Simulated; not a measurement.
This session for a scan of the Hubbard U of TiTeSe, space group P3m1 with the program, Python API holds a mistake.

Run as a notebook:

```python
import dft
import numpy as np
```

```python
K_LENGTH = 17
CUTOFF_EV = 260
FUNCTIONAL = "pbesol"
OCCUPATIONS = "fixed"
SCF_TOL = 1e-09


def count_gap(report):
    # lowest empty less highest filled band, counting bands; zero where they overlap
    return max(report.get("gap_by_band_count_ev") or 0.0, 0.0)
```

```python
cell = (
    dft.Lattice.of([3.68513, 0.0, 0.0], [-1.84256, 3.19141, 0.0], [0.0, 0.0, 6.63475])
    .atom("Ti", [0.0, 0.0, 0.97872])
    .atom("Te", [2 / 3, 1 / 3, 0.25167])
    .atom("Se", [1 / 3, 2 / 3, 0.76962])
)
```

```python
cell.resolved().tree()["lattice"]
```

    ((3.68513, 0.0, 0.0), (-1.84256, 3.19141, 0.0), (0.0, 0.0, 6.63475))

```python
model = (
    cell.calculation()
    .eigensolver("auto", full_accuracy=True)
    .accuracy("medium")
    .kpoints(length=K_LENGTH)
    .basis(CUTOFF_EV)
    .functional(FUNCTIONAL)
    .occupations(OCCUPATIONS)
    .scf(tolerance=SCF_TOL)
    .band_table()
)
rows = []
for u in [2.0, 4.0, 6.0, 8.0]:
    data = model.hubbard("Ti", "d", u_eff=u, projectors="atomic").run().report
    shell = data["hubbard"]["n_scf"]
    rows.append((u, count_gap(data), sum(shell) / len(shell), data["n_iterations"]))
lines = [",".join(["U_eff eV", "gap by band count eV", "Ti d occupation (projector)", "iterations"])] + [",".join(f"{v:.4f}" if isinstance(v, float) else str(v) for v in row) for row in rows]
print("\n".join(lines))
with open("plus_u.csv", "w") as handle:
    handle.write("\n".join(lines) + "\n")
```

    DeckWarning: basis.ecutwfc = 260 eV is below the records' recommended 420 eV, and the density's cutoff is lower with it unless basis.ecutrho_ratio is high enough to keep the records' density cutoff: compare with a run at a higher cutoff
    RunWarning: iter 3: σ=0 fill of 22 bands saw a band overlap (occupied 9.2563 eV > unoccupied 8.9617 eV) — on an unconverged iterate often a transient of an unconverged empty band; one that stands at the close is told there (band_overlap_at_count); if the run fails to converge, the spectrum is likely genuinely metallic [...]
    RunWarning: the bands overlap at the fill by count (22 filled at each k-point of a channel): the highest filled level, 9.400231 eV at k-index 0, stands 0.2830 eV over the lowest empty one, 9.117230 eV at k-index 7, so that a fill of the lowest levels lies lower and no gap is reported. A metal, or a carrier in a host's [...]
    U_eff eV,gap by band count eV,Ti d occupation (projector),iterations
    2.0000,0.0000,3.7929,13
    4.0000,0.0000,3.6428,14
    6.0000,0.5176,3.4544,13
    8.0000,0.4653,3.3172,15

No error stopped it. What is wrong with the input all the same?

The fault: fixed occupations, though the bands overlap at this level of theory. The change:

```diff
--- before
+++ after
@@
 FUNCTIONAL = "pbesol"
-OCCUPATIONS = "fixed"
+OCCUPATIONS = "fermi_dirac"
+SIGMA = 0.05
 SCF_TOL = 1e-09
@@
     .functional(FUNCTIONAL)
-    .occupations(OCCUPATIONS)
+    .occupations(OCCUPATIONS, width=SIGMA)
     .scf(tolerance=SCF_TOL)
```

Notebook, run cell by cell (the value of a cell's last expression is shown):

(earlier cells as before)

```python
K_LENGTH = 17
CUTOFF_EV = 260
FUNCTIONAL = "pbesol"
OCCUPATIONS = "fermi_dirac"
SIGMA = 0.05
SCF_TOL = 1e-09


def count_gap(report):
    # lowest empty less highest filled band, counting bands; zero where they overlap
    return max(report.get("gap_by_band_count_ev") or 0.0, 0.0)
```

```python
cell = (
    dft.Lattice.of([3.68513, 0.0, 0.0], [-1.84256, 3.19141, 0.0], [0.0, 0.0, 6.63475])
    .atom("Ti", [0.0, 0.0, 0.97872])
    .atom("Te", [2 / 3, 1 / 3, 0.25167])
    .atom("Se", [1 / 3, 2 / 3, 0.76962])
)
```

```python
cell.resolved().tree()["lattice"]
```

    ((3.68513, 0.0, 0.0), (-1.84256, 3.19141, 0.0), (0.0, 0.0, 6.63475))

```python
model = (
    cell.calculation()
    .eigensolver("auto", full_accuracy=True)
    .accuracy("medium")
    .kpoints(length=K_LENGTH)
    .basis(CUTOFF_EV)
    .functional(FUNCTIONAL)
    .occupations(OCCUPATIONS, width=SIGMA)
    .scf(tolerance=SCF_TOL)
    .band_table()
)
rows = []
for u in [2.0, 4.0, 6.0, 8.0]:
    data = model.hubbard("Ti", "d", u_eff=u, projectors="atomic").run().report
    shell = data["hubbard"]["n_scf"]
    rows.append((u, count_gap(data), sum(shell) / len(shell), data["n_iterations"]))
lines = [",".join(["U_eff eV", "gap by band count eV", "Ti d occupation (projector)", "iterations"])] + [",".join(f"{v:.4f}" if isinstance(v, float) else str(v) for v in row) for row in rows]
print("\n".join(lines))
with open("plus_u.csv", "w") as handle:
    handle.write("\n".join(lines) + "\n")
```

    DeckWarning: basis.ecutwfc = 260 eV is below the records' recommended 420 eV, and the density's cutoff is lower with it unless basis.ecutrho_ratio is high enough to keep the records' density cutoff: compare with a run at a higher cutoff
    U_eff eV,gap by band count eV,Ti d occupation (projector),iterations
    2.0000,0.0000,3.8063,13
    4.0000,0.0000,3.6715,16
    6.0000,0.5181,3.4546,14
    8.0000,0.4659,3.3172,13

What to keep in mind:
- The cutoff lies under the one recommended for these potentials.
- Spin is left out of this run.
- U, its shell and the double counting are chosen to explore, and aren't derived for this compound.
- A gap by band count of zero or less means overlapping bands, a metal.
- A Hubbard U without spin forces both spins into the same orbitals, which can open a gap or pick a state that a spin-polarised run wouldn't.
- This cell is a computed structure, which may not be the phase found in nature.
- Gaps and levels are Kohn-Sham values on a finite set of k-points, without spin-orbit coupling.
- Warnings are shown shortened and without file and line.
- Shell occupations and the effect of U depend on the projectors; a run with no .spin step is spin-unpolarised, and each U may end in a state that isn't the lowest.
- Wall time of the script: 16 s on 1 thread of Arm Neoverse V2, on a shared host, peak memory 0.37 GiB.
